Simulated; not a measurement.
**HgSe: what the functional changes**

Aim: hold the geometry of HgSe and change the functional (LDA, PBEsol, r²SCAN), with LAPW and PAW, to see how pressure and electronic structure move. Some runs scale the volume too.

Program: an electronic-structure code. Level of theory: DFT, scalar-relativistic, functionals as named in each step. These are calculated values, not measurements.

**What is known from experiment.**

All values are compiled ones for bulk crystals, except where a film is named. HgSe is known to depart from stoichiometry and is normally n-type through native defects, so the electron concentration varies from sample to sample.

The cubic lattice constant at room temperature is given as 6.0853 ± 0.0005 Å [1] and as 6.084 Å [3]; 6.084 Å also appears in [2]. Thermal expansion and zero-point motion make the room-temperature cell larger than a static one, but only slightly, by roughly 0.01 Å at most, since HgSe expands little. The Hg–Se bond length is 2.63 Å [4], as the cell edge requires. The density is 8.25 g/cm³ [8], also in keeping with the cell, and the specific heat cp at room temperature is 0.18 J/(g K) [8], close to the classical limit.

At 295 K the reflectivity of bulk material peaks at 2.82 eV (E₁) and 3.13 eV (E₁+Δ₁) [10]. In the absorption of a thin film the same two transitions peak at 2.87 and 3.20 eV [10]. The splittings are 0.31 and 0.33 eV. They come from spin-orbit coupling, so a calculation without it has a single E₁ transition to set against each pair. These are peak positions in spectra, and reflectivity and absorption peaks need not coincide.

Core levels measured by XPS with Al Kα radiation, on a scale that puts the calibrant line at 283.8 eV, are Se 3d₅/₂ 53.26, 3d₃/₂ 54.00, 3p₃/₂ 159.59, 3p₁/₂ 165.40 and 3s 228.46 eV [11]. The spin-orbit splittings, 0.74 eV for 3d and 5.81 eV for 3p, do not depend on that choice of reference.

The electron effective mass is 0.019 m₀ at 95 K and 0.05 m₀ at room temperature [9]. The conduction band is strongly nonparabolic, so the mass depends on electron concentration, and neither value is a fine test of the curvature at the band edge.

HgSe is a semimetal with inverted bands, and its negative "gap" is the separation Γ₆ − Γ₈. The values are −0.24 eV at 0 K [6], −0.10 eV at room temperature, an old value [7], and −0.061 eV [5]. Warming makes this separation less negative, so the 0 K value is the better one to set beside a static calculation.

The high-temperature Grüneisen parameter derived from thermal expansion, 0.17 [12], is unusually low and comes from an older compilation, so it should be used with caution.

Sources

[1] a printed reference work, on crystal structures and unit cells of minerals
[2] a printed reference work, on semiconductor and metal property tables, Fermi-Dirac integrals
[3] a printed reference work, on general properties of tetrahedral semiconductors
[4] a printed reference work, on covalent radii and interatomic distances in crystals
[5] a printed reference work, on physical parameters of semiconductors and physical constants
[6] a printed reference work, on band gaps and effective masses of semiconductors
[7] a printed reference work, on superconductor critical fields and semiconductor general properties
[8] a printed reference work, on thermal and physical properties of solid materials
[9] a printed reference work, on surface electrical properties of mercury chalcogenide semiconductors
[10] a printed reference work, on optical absorption and reflectance of semiconductors
[11] a printed reference work, on core-level binding energies of selenium and silicon compounds
[12] a printed reference work, on thermal conductivity of diamond-like nonmetallic crystals

The runs below aren't set against these values.

## 1. The system as given

It takes space group F-43m (No. 216, cubic). The conventional cell has a = 6.072 Å, b = 6.072 Å, c = 6.072 Å, α = 90.00°, β = 90.00°, γ = 90.00°. Hg (site symmetry -43m) is surrounded by 4 Se at 2.63 Å. Around Se (site symmetry -43m) lie 4 Hg at 2.63 Å.

Structure file:

```
Hg Se
1.0
     0.00000    3.03600    3.03600
     3.03600    0.00000    3.03600
     3.03600    3.03600    0.00000
Hg Se
1 1
Direct
  0.00000 0.00000 0.00000
  0.75000 0.75000 0.75000
```

Atoms are numbered in the order of the input: Hg1, Se2.

## 2. LDA, LAPW

Input file input.yaml:

```yaml
crystal:
  lattice:
    - [0.0, 3.036, 3.036]
    - [3.036, 0.0, 3.036]
    - [3.036, 3.036, 0.0]
  atoms:
    - { symbol: Hg, position: [0.0, 0.0, 0.0] }
    - { symbol: Se, position: [0.75, 0.75, 0.75] }
kpoints:
  mp_grid: { grid: [8, 8, 8] }
  band_path:
    path:
      - [0.0, 0.0, 0.0]
      - [-0.5, -0.5, 0.0]
      - [-0.375, -0.375, 0.25]
      - [-0.375, 0.0, 0.375]
      - [0.0, 0.0, 0.0]
      - [0.0, 0.0, 0.5]
      - [-0.5, -0.25, 0.25]
      - [-0.5, -0.5, 0.0]
    npoints: 5
scf:
  occupations: { method: fermi_dirac, width: 0.01 }
hamiltonian:
  xc: lda
  pseudopotentials: { kind: all_electron, lapw: { basis_error: 0.0005 } }
output:
  forces: true
  stress: true
  eigenvalues: true
```

The log of the run (excerpt; [...] marks lines left out):

```text
LAPW: plane waves up to 8.887 Å⁻¹, error target 5.0e-4 eV per atom; small_component_spin mean_spin; Se in spheres of 1.260 Å, 24 of its electrons in bands, Dirac shells []; Hg in spheres of 1.369 Å, 44 of its electrons in bands, Dirac shells []
[...]
Pseudopotentials: kind: all_electron
Pseudopotential: Hg, LAPW, valence charge 44, Koelling and Harmon's equation, gaussian nucleus
Pseudopotential: Se, LAPW, valence charge 24, Koelling and Harmon's equation, gaussian nucleus
Functional definition: SPW92
[...]
Crystal: 2 atoms, lattice volume = 55.967 Å³
Basis set: ecut = 300.90530415380584 eV, 645 PW (Γ), exchange–correlation at level 2
Bands: 41, of which v1, the nominal top of the filled ones, is band 34 counted from 1 (33 counted from 0)
Symmetry: 24 space group operations
Space group: F-43m (ITA 216), of the structure as read, at distance tolerance 3.8e-5 Å
k-points: 29 of 512 (time reversal used)
[...]
SCF iter   1: F=—  HF=-599579.651669 eV  |F-HF|=—  |Δ(HF+E_count)|=         —  Δρ=2.47e-2  dr2=6.45e-1  ethr=9.48e-4  ⟨swp⟩=2.0  Hψ=7338  notcnv=0
[...]
the basis was enlarged: its passes take 183.3 KiB over the memory plan, 1 of 1 planned eigensolver slots
[...]
SCF iter   7: F=-599579.344852 eV  HF=-599579.344852 eV  |F-HF|=1.16e-9  |Δ(HF+E_count)|=   2.39e-7  Δρ=3.81e-6  dr2=3.06e-9  ethr=3.68e-10  ⟨swp⟩=2.0  Hψ=3452  notcnv=0
[...]
NSCF: frozen V_eff on 36 k-points
SCF converged after 7 iterations
Free energy (F): -599579.344852 eV
[...]
E sigma→0 (E₀):  -599579.344815 eV
Entropy (-TS):   -0.000075 eV (-0.037 meV/atom)
Fermi energy:    10.203789 eV
[...]
--- Forces (eV/Å), atoms counted from 1 ---
  atom   1  Hg     0.00000000    -0.00000000     0.00000000
  atom   2  Se    -0.00000000    -0.00000000     0.00000000
[...]
--- Stress (GPa, compression-positive) ---
       -0.229665      -0.000000      -0.000000
       -0.000000      -0.229665       0.000000
       -0.000000       0.000000      -0.229665
  P = ⅓ Tr σ = -0.2297 GPa (-2.297 kbar)
--- Band table (eV; the first three rows and the last of 29) ---
[...]
```

Wall time 34 s (1 thread, shared host).

This run gives: pressure -0.23 GPa; no gap.

## 3. LDA, PAW

Edit input.yaml of step 2 so:

```diff
@@ -25,3 +25,3 @@
   xc: lda
-  pseudopotentials: { kind: all_electron, lapw: { basis_error: 0.0005 } }
+  pseudopotentials: { kind: paw }
 output:
@@ -30 +30,2 @@
   eigenvalues: true
+  efg: { contact_densities: true }
```

The log of the run (excerpt; [...] marks lines left out):

```text
Hg: output.efg is read without spin–orbit coupling, which moves field gradients at and beside such atoms by some per cent and up to a factor of two; PAW files take it under magnetization.noncollinear and magnetization.spin_orbit
[...]
Pseudopotentials: kind: paw
Pseudopotential: Hg, paw, valence charge 20, recommended cutoff 420 eV (normal)
Pseudopotential: Se, paw, valence charge 16, recommended cutoff 420 eV (normal)
[... 1 set-up line as earlier in the session ...]
[...]
Crystal: 2 atoms, lattice volume = 55.967 Å³
Basis set: ecut = 420 eV, 1067 PW (Γ)
Bands: 22, of which v1, the nominal top of the filled ones, is band 18 counted from 1 (17 counted from 0)
[... 2 set-up lines as earlier in the session ...]
k-points: 29 of 512 (time reversal used)
[...]
Free energy (F): -18906.057498 eV
[...]
E sigma→0 (E₀):  -18906.057460 eV
Entropy (-TS):   -0.000075 eV (-0.037 meV/atom)
Fermi energy:    8.622476 eV
[...]
--- Forces (eV/Å), atoms counted from 1 ---
  atom   1  Hg    -0.00000000    -0.00000000    -0.00000000
  atom   2  Se     0.00000000     0.00000000     0.00000000
[...]
--- Stress (GPa, compression-positive) ---
       -0.242214      -0.000000      -0.000000
        0.000000      -0.242214       0.000000
       -0.000000       0.000000      -0.242214
  P = ⅓ Tr σ = -0.2422 GPa (-2.422 kbar)
--- PAW observables at the nuclei: V_zz in 10²¹ V/m², potentials from the cell's mean, atoms counted from 1 ---
  atom   1  Hg V_zz =    +0.000000   η = 0.0000   by run symmetry: forbidden
            electrostatic potential = -16788.761645 V   contact ρ = 14075314.960402 e/Å³
  atom   2  Se V_zz =    +0.000000   η = 0.0000   by run symmetry: forbidden
            electrostatic potential = -4711.115045 V   contact ρ = 261631.002218 e/Å³
--- Band table (eV; the first three rows and the last of 29) ---
[... band rows left out ...]
[...]
```

Wall time 6.5 s (1 thread, shared host).

In short: pressure -0.24 GPa; no gap.

## 4. LDA, LAPW, volume × 1.04

Input file input.yaml:

```yaml
crystal:
  lattice:
    - [0.0, 3.07595195, 3.07595195]
    - [3.07595195, 0.0, 3.07595195]
    - [3.07595195, 3.07595195, 0.0]
  atoms:
    - { symbol: Hg, position: [0.0, 0.0, 0.0] }
    - { symbol: Se, position: [0.75, 0.75, 0.75] }
kpoints:
  mp_grid: { grid: [8, 8, 8] }
scf:
  occupations: { method: fermi_dirac, width: 0.01 }
hamiltonian:
  xc: lda
  pseudopotentials: { kind: all_electron, lapw: { basis_error: 0.0005 } }
output:
  forces: true
  stress: true
  eigenvalues: true
```

The log of the run (excerpt; [...] marks lines left out):

```text
LAPW: plane waves up to 8.743 Å⁻¹, error target 5.0e-4 eV per atom; small_component_spin mean_spin; Se in spheres of 1.275 Å, 24 of its electrons in bands, Dirac shells []; Hg in spheres of 1.389 Å, 44 of its electrons in bands, Dirac shells []
[...]
[... 4 set-up lines as earlier in the session ...]
[...]
Crystal: 2 atoms, lattice volume = 58.206 Å³
Basis set: ecut = 291.2388140469104 eV, 645 PW (Γ), exchange–correlation at level 2
Bands: 41, of which v1, the nominal top of the filled ones, is band 34 counted from 1 (33 counted from 0)
[... 1 set-up line as earlier in the session ...]
Space group: F-43m (ITA 216), of the structure as read, at distance tolerance 3.9e-5 Å
[...]
SCF iter   1: F=—  HF=-599579.630515 eV  |F-HF|=—  |Δ(HF+E_count)|=         —  Δρ=2.38e-2  dr2=6.45e-1  ethr=9.48e-4  ⟨swp⟩=2.0  Hψ=7337  notcnv=0
[...]
the basis was enlarged: its passes take 183.3 KiB over the memory plan, 1 of 1 planned eigensolver slots
[...]
SCF iter   7: F=-599579.326956 eV  HF=-599579.326956 eV  |F-HF|=4.66e-10  |Δ(HF+E_count)|=   2.76e-7  Δρ=3.60e-6  dr2=2.93e-9  ethr=3.75e-10  ⟨swp⟩=2.0  Hψ=3452  notcnv=0
[...]
SCF converged after 7 iterations
Free energy (F): -599579.326956 eV
[...]
E sigma→0 (E₀):  -599579.326919 eV
Entropy (-TS):   -0.000075 eV (-0.037 meV/atom)
Fermi energy:    9.495845 eV
[...]
--- Forces (eV/Å), atoms counted from 1 ---
  atom   1  Hg     0.00000000    -0.00000000    -0.00000000
  atom   2  Se    -0.00000000     0.00000000     0.00000000
[...]
--- Stress (GPa, compression-positive) ---
       -2.247266      -0.000000      -0.000000
       -0.000000      -2.247266       0.000000
       -0.000000       0.000000      -2.247266
  P = ⅓ Tr σ = -2.2473 GPa (-22.473 kbar)
--- Band table (eV; the first three rows and the last of 29) ---
[...]
```

Wall time 27 s (1 thread, shared host).

This run gives: pressure -2.25 GPa; no gap.

[end of part 1 of 2]
